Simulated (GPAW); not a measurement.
Crystal: V.

```xyz
2
Lattice="2.6043 0.0000 0.0000 -1.3021 2.2554 0.0000 0.0000 0.0000 4.7233" Properties=species:S:1:pos:R:3 pbc="T T T"
V     0.0000    1.5036    1.1808
V     1.3021    0.7518    3.5425
```

This isn't the form of V at room conditions, which is bcc.

Base run:

| Quantity | Value |
| --- | --- |
| Program | GPAW 26.7.0 |
| Functional | PBEsol |
| Potentials or basis | PAW data sets generated in the run's folder for this functional |
| Cutoff | 600 eV |
| Basis | pw |
| k mesh | 9 × 9 × 4 |
| Occupations | fermi-dirac, width 0.05 eV |
| Spin | collinear spin, ferromagnetic start |
| Starting moments | [2.0, 2.0] μB |
| Hubbard terms | V d U = 8 eV |

Its results: pressure 75.0 GPa; net moment 5.63 μB per cell; site moments V +2.56 μB.

Q: The run is repeated on the same cell with these changes: hubbard terms from V d U = 8 eV to V d U = 6 eV. What comes out?

A: Pressure 44.5 GPa; net moment 5.98 μB per cell; site moments V +2.56 μB.

Caveats: the pressure on the cell as given is tens of GPa; the U is typed as a test and isn't derived for this compound.

Run times: of two timed runs behind this (PBEsol+U band structure; inputs of 2 atoms), the shorter took 2.1 min of wall time and the longer 7.8 min, on one thread of Arm Neoverse V1. The hosts were shared, so the times are rough.
